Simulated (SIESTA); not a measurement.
**Ta2O5 under changes of volume**

One of the cells (15.344 Å³/atom); the others are scaled copies at fixed shape and fractional positions:

```
Ta O
1.0
     3.40078    0.00000    0.00000
    -0.00806    3.86025    0.00000
    -0.69986   -0.10829    8.18171
Ta O
2 5
Direct
  0.51129 0.99623 0.53826
  0.90726 0.00856 0.98015
  0.58029 0.00034 0.77399
  0.98289 0.98619 0.43012
  0.47247 0.00858 0.10143
  0.49368 0.49348 0.54791
  0.99212 0.50661 0.95813
```

The cell comes from a database or a generator and needn't be the stable form of this composition.

```yaml
Program: SIESTA 5.4.2
Functional: PBEsol
Potentials_or_basis: PseudoDojo 0.4 standard (PBEsol files)
Basis: DZP (energy shift 0.003 Ry; two zetas on semicore shells)
Grid_cutoff: 800 Ry
Energy_shift: 0.003 Ry
k_mesh: 6 × 5 × 3
Occupations: fermi-dirac, width 0.05 eV
Spin: no spin polarisation
```

```tsv
volume (Å³/atom)	energy over the lowest point (meV/atom)	pressure (GPa)	gap on the mesh (eV)	largest force (eV/Å)
14.423	23.09	10.8	2.49	1.339
14.730	?	?	?	?
15.037	0.00	1.6	2.37	0.454
15.344	0.86	-2.4	2.31	0.406
15.651	8.86	-5.9	2.25	0.494
15.958	23.32	-9.1	2.20	0.708
16.265	43.57	-12.0	2.15	1.033
```

Problem. What does the run at 14.730 Å³/atom give?

Solution. Energy over the lowest point 7.11 meV/atom; pressure 6.0 GPa; gap on the mesh 2.43 eV; largest force 0.869 eV/Å.

Worked out: A Birch-Murnaghan fit of order 3 (a polynomial in V^(-2/3)) to the other rows has its minimum at 15.15 Å³/atom with B0 = V·E''(V) = 197 GPa and B' = 4.2 at fixed shape and positions, which overstates the stiffness. It gives 7.12 meV/atom at 14.730 Å³/atom, against the run's 7.11, and -dE/dV = 5.9 GPa, against 6.0. A straight line through the other rows of the gap, of slope -2.85 eV per unit of ln V, gives 2.43 eV, against the run's 2.43.

Energies are extrapolated to zero smearing.

Caveats: short orbitals over semicore shells can move pressures by several GPa; spin-orbit coupling is left out, which moves the levels of the heavy elements; an odd mesh through Γ misses points on the zone boundary, where band edges often lie; the basis of atomic orbitals isn't converged, which shifts pressures, moduli and gaps; forces of over 1 eV/Å show positions far from the minimum, so gaps and moduli don't describe the material at rest (some runs).

Cost: 7 timed runs behind this (PBEsol single point; inputs of 7 atoms) took 4.3 to 5.7 min of wall time each (median 4.9 min), on one thread of Intel Xeon at 2.5 GHz (Skylake/Cascade Lake). Launch command of the longest: `siesta Ta2O5.fdf > Ta2O5.out 2>&1`. The hosts were shared, so the times are rough.
